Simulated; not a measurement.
**CrI2 (Cmc2_1): other levels of theory at one geometry**

The task here is to estimate one member of a computed series from the others.

Method: DFT at several levels, plane waves, PAW.

1 further run of the same task is left out (it didn't finish). Runs told in other sessions of the task aren't counted.

**The system as given**

It takes space group Cmc2_1 (No. 36, orthorhombic). The conventional cell has a = 4.173 Å, b = 7.009 Å, c = 14.830 Å, α = 90.00°, β = 90.00°, γ = 90.00°. Cr (site symmetry m) has 6 I at 2.79 to 2.91 Å in its first shell of neighbours. Around I (site symmetry m) lie 3 Cr at 2.79 to 2.91 Å.

Coordinates:

```
CELL_PARAMETERS angstrom
2.08664 -3.50454 0.00000
2.08664 3.50454 0.00000
0.00000 0.00000 14.83043
ATOMIC_POSITIONS crystal
Cr 0.33605 0.66395 0.87960
Cr 0.66395 0.33605 0.37960
I 0.66107 0.33893 0.77087
I 0.33893 0.66107 0.27087
I 0.98890 0.01110 0.48853
I 0.01110 0.98890 0.98853
```

An earlier run at PBE left this cell at 36.150 Å³/atom and 0.00 GPa (8×8×2 mesh), a metal on this mesh, spin moments in the atoms' spheres Cr 3.67 μB.

Levels to run: r²SCAN; PBEsol; LDA; HSE06. Hardware: 4 threads of Intel Xeon 6975P-C (Granite Rapids), shared host.

Set-up of the first run:

input.yaml

```yaml
crystal:
  lattice:
    - [2.0866424737, -3.5045444406, 0.0]
    - [2.0866424737, 3.5045444406, 0.0]
    - [0.0, 0.0, 14.8304307435]
  atoms:
    - { symbol: Cr, position: [0.3360471575, 0.6639528425, 0.8796004342], spin: 4.0 }
    - { symbol: Cr, position: [0.6639528425, 0.3360471575, 0.3796004342], spin: 4.0 }
    - { symbol: I, position: [0.6610653192, 0.3389346808, 0.7708653912] }
    - { symbol: I, position: [0.3389346808, 0.6610653192, 0.2708653912] }
    - { symbol: I, position: [0.9888981209, 0.0111018791, 0.4885341747] }
    - { symbol: I, position: [0.0111018791, 0.9888981209, -0.0114658253] }
basis:
  ecutwfc: 500
  ecutrho_ratio: 4
kpoints:
  mp_grid: { grid: [8, 8, 2] }
hamiltonian:
  xc: r2scan
scf:
  occupations: { method: gaussian, width: 0.05 }
output:
  forces: true
  stress: true
  eigenvalues: true
  populations: true
  write_density: true
  write_potential: true
  elf: true
  volumetric_format: npy
magnetization:
  spin_polarized: true
```

Command:

```sh
> dft run input.yaml --threads 4 --pin off --max-ram 7168MiB --backend cpu --events-out ev --progress --plain --runs-dir out
```

Steps of the session up to this table: r²SCAN; PBEsol; LDA; HSE06.

One table of the session follows, with a row left open; its other results are not shown here.

```
 level  pressure (GPa)  largest spin moment (μB)
   PBE             0.0                      3.67
   LDA            -3.4                      3.63
PBEsol            -1.9                      3.66
r²SCAN               ?                         ?
 HSE06             0.5                      3.72
```

Estimate the missing values for r²SCAN.

The run gave: pressure (GPa): 0.2; largest spin moment (μB): 3.73. In the column «pressure (GPa)» it lies between PBE (0.0) and HSE06 (0.5).

The pressure runs from -3.4 GPa (LDA) to 0.5 GPa (HSE06); a negative pressure means that level wants a smaller cell, a positive one a larger cell. The gap is widest with HSE06 (1.46 eV) and closes with PBE, LDA, PBEsol, r²SCAN. Total energies of different levels have different zeros and can't be compared.

To keep in mind: Warnings in the runs' records: stability check not made, stress scf threshold loose, stress exchange threshold loose.
